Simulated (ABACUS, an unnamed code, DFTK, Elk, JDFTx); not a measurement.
## Fitting the PBE energy curve of W

```
CELL_PARAMETERS angstrom
-1.58234 1.58234 1.58234
1.58234 -1.58234 1.58234
1.58234 1.58234 -1.58234
ATOMIC_POSITIONS crystal
W 0.00000 0.00000 0.00000
```

The cell was scaled at fixed shape and fractions and run with JDFTx, PseudoDojo-SR-PBE-0.5-standard, cutoff 1007 eV; PBE, k mesh 12 × 12 × 12 on the cell of 1 atom, fermi-dirac occupations of 0.05 eV, no spin polarisation, no spin-orbit coupling. Energies are those that the program minimises, any entropy of the smearing included. For a metal such a mesh isn't converged to the digits shown.

```csv
V (Å³/atom),energy over the lowest row (meV/atom)
14.8967,104.81
15.2137,56.71
15.5306,24.12
15.8476,5.65
16.1646,0.00
16.4815,?
16.7985,22.64
```

Fit the third-order Birch-Murnaghan form, give V0, B0 and B′, and predict the energy left open.

With y = (V0/V)^(2/3), E = E0 + (9 V0 B0/16) [(y - 1)³ B′ + (y - 1)² (6 - 4y)]. Least squares through the rows shown give V0 = 16.1547 Å³/atom, E0 = -0.01 meV, B0 = 301.2 GPa (1 eV/Å³ = 160.218 GPa) and B′ = 3.82, with a largest miss of 0.03 meV. At V = 16.4815 the form with these constants gives 6.01 meV; the run gave 6.02 meV an atom. Other set-ups at this level, from all their volumes (Å³/atom, GPa): ABACUS, PseudoDojo NC SR 0.4.1 PBE standard, plane waves: V0 16.155, B0 301.2; the unnamed code, unnamed-code PAW (earlier soft set): V0 16.149, B0 300.8; DFTK, PseudoDojo SR PBE 0.4.1 standard (PBE): V0 16.153, B0 301.3; Elk, all-electron APW+lo, large basis: V0 16.154, B0 298.8. Measured volume: 15.8 Å³/atom (arxiv:2311.02034), so the fit lies +2.2 % from it. The runs are for a static lattice.

The fit describes a stiff metal whose energy rises more steeply on compression than on expansion, as the positive B′ requires. The stiffness follows from tungsten's roughly half-filled 5d band: bonding states are largely occupied and antibonding ones largely empty, so cohesion is near its strongest in the 5d series, while compression also meets the repulsion of the filled inner shells. The open energy is reproduced to 0.01 meV, but it lies between fitted volumes, so this confirms a smooth curve rather than the form's reach under strong compression.

The equilibrium volumes of the different set-ups lie far closer to one another than to the measured one. The excess of 2.2 % therefore probably stems mainly from PBE, which tends to underbind 5d metals, rather than from the pseudopotential or basis. Zero-point motion and thermal expansion would normally enlarge the cell further, so including them should widen the disagreement. The bulk modulus, which depends on curvature, varies relatively more between set-ups than the volume does.

Wall time: PBE equation of state in the unnamed code, 6.5 s on one thread. The hosts were shared with other jobs. The unnamed code was a development build.
